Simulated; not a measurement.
# CsH: the band gap up the ladder of functionals

An exercise on one series of results from a longer session: the logs are not shown, and one member is left open.

The runs shown are made with an electronic-structure code. PAW datasets, plane waves. (Simulation; spin polarisation is off.)

## The system as given

The cell was relaxed beforehand with r2SCAN.

It is cubic, Fm-3m (No. 225); conventional cell a = 6.378 Å, 32.44 Å³ an atom. Near Cs stand 6 H at 3.19 Å; near H stand 6 Cs at 3.19 Å.

As a file:

```cif
data_structure
_symmetry_space_group_name_H-M 'P 1'
_symmetry_Int_Tables_number 1
_cell_length_a 4.5102
_cell_length_b 4.5102
_cell_length_c 4.5102
_cell_angle_alpha 60.000
_cell_angle_beta 60.000
_cell_angle_gamma 60.000
_cell_volume 64.87
loop_
_atom_site_label
_atom_site_type_symbol
_atom_site_fract_x
_atom_site_fract_y
_atom_site_fract_z
_atom_site_occupancy
Cs1 Cs 0.00000 0.00000 0.00000 1
H1 H 0.50000 0.50000 0.50000 1
```

The first run:

input.yaml reads:

```yaml
crystal:
  lattice:
    - [0.0, 3.1892011459, 3.1892011459]
    - [3.1892011459, 0.0, 3.1892011459]
    - [3.1892011459, 3.1892011459, 0.0]
  atoms:
    - { symbol: Cs, position: [0.0, 0.0, 0.0] }
    - { symbol: H, position: [0.5, 0.5, 0.5] }
kpoints:
  mp_grid: { grid: [8, 8, 8] }
  band_path:
    path:
      - [[0.0, 0.0, 0.0], [0.5, 0.0, 0.5], [0.625, 0.25, 0.625]]
      - [[0.375, 0.375, 0.75], [0.0, 0.0, 0.0], [0.5, 0.5, 0.5], [0.5, 0.25, 0.75], [0.5, 0.0, 0.5]]
    npoints: 10
hamiltonian:
  xc: pbe
scf:
  occupations: { method: fermi_dirac, width: 0.02 }
  n_extra_bands: 4
output:
  forces: true
  stress: true
  eigenvalues: true
```

Command:

```sh
dft run input.yaml --threads 2 --pin off --max-ram 2211MiB --backend cpu --events-out ev --progress --plain --runs-dir out
```

Steps of the session up to this table: Band structure with PBE; Single point with r2SCAN; HSE06 at the same geometry; PBE+SOC; Single point with PBE0; Single point with LDA; G0W0 on PBE; Single point with DDH-PBE0; Single point with HSE06+SOC; r2SCANh at the same geometry; r2SCAN0.

One table of the session follows, with a row left open; its other results are not shown here.

```
                     level  gap (eV)
                       PBE      2.33
                    r2SCAN      2.68
                     HSE06      3.26
                   PBE+SOC      2.33
                      PBE0      3.97
                       LDA         ?
G0W0@PBE (193 empty bands)      4.17
G0W0@PBE (480 empty bands)      4.23
                  DDH-PBE0      4.49
                 HSE06+SOC      3.26
                   r2SCANh      3.26
                   r2SCAN0      4.14
```

Estimate the missing values for LDA.

As computed: gap (eV): 1.96. In the column «gap (eV)» it is the lowest.

Meshes: PBE 8×8×8, r2SCAN 8×8×8, HSE06 6×6×6, PBE+SOC 8×8×8, PBE0 6×6×6, LDA 8×8×8, DDH-PBE0 6×6×6, HSE06+SOC 4×4×4, r2SCANh 6×6×6, r2SCAN0 6×6×6

Against G0W0@PBE, PBE is short by 1.90 eV, at 55 % of it, and r2SCAN 63 %. PBE0 lies 0.71 eV above HSE06, which differs from it by screening the long-range exchange. No extrapolation in bands, cutoff or mesh was made for G0W0.

To keep in mind: Warnings in the runs' records: stress exchange threshold loose, stress scf threshold loose.

Run times: 12 timed runs behind this (inputs of 2 atoms) took 1.8 s to 4.8 min of wall time each (median 1.7 min), on 2 threads (processor not recorded). Of these: LDA single point, 1.8 s; PBE band structure, 2.5 s; r2SCAN single point, 5 s; HSE06 single point, 1.7 min; r2SCAN0 single point, 2.6 min; r2SCANh single point, 2.7 min. Each time covers all that its run computed. The program was a development build.
